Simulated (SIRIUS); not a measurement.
The system is InP.

```
In P
1.0
     4.16811    0.00000    0.00000
    -2.08406    3.60969    0.00000
     0.00000    0.00000    6.83999
In P
2 2
Direct
  0.33333 0.66667 0.00020
  0.66667 0.33333 0.50020
  0.33333 0.66667 0.37480
  0.66667 0.33333 0.87480
```

Measurements of this composition are mostly on another form, of space group No. 216.

```yaml
Program: SIRIUS 7.10.0
Task: single point
Functional: PBE
Potentials_or_basis: PseudoDojo 0.4.1 PBE standard (scalar relativistic)
Cutoff: 960 eV
Density_cutoff: 3840 eV
k_mesh: 7 × 7 × 4
Occupations: fermi-dirac, width 0.05 eV
Spin: no spin polarisation
```

On this cell: pressure 1.8 GPa; largest force under 0.003 eV/Å; band gap on the k mesh 0.65 eV.

The same run follows on a disturbed copy (atoms moved at random, drawn with an rms of 0.05 Å):

```
In P
1.0
     4.16811    0.00000    0.00000
    -2.08406    3.60969    0.00000
     0.00000    0.00000    6.83999
In P
2 2
Direct
  0.32242 0.66394 0.01045
  0.66149 0.32268 0.50119
  0.34331 0.66475 0.37255
  0.67453 0.34540 0.87668
```

**Question.** What changes?

**Answer.** The energy moves by +15.4 meV/atom; pressure 2.0 GPa; largest force 0.931 eV/Å; band gap on the k mesh 0.55 eV.

Forces on the atoms (eV/Å):
```
In   0.377  0.371 -0.767
In   0.318  0.245  0.119
P   -0.324 -0.210  0.616
P   -0.371 -0.406  0.032
```

Stress tensor (GPa, compression positive):
```
 1.63 -0.03  0.79
-0.03  1.08  0.62
 0.79  0.62  3.18
```

Caveats: spin-orbit coupling is left out, which moves the levels of the heavy elements; an odd mesh through Γ misses points on the zone boundary, where band edges often lie.

Cost: of two timed runs behind this (PBE single point; inputs of 4 atoms), the shorter took 3.4 min of wall time and the longer 14 min, on one thread of Arm Neoverse V1. The hosts were shared with other jobs.
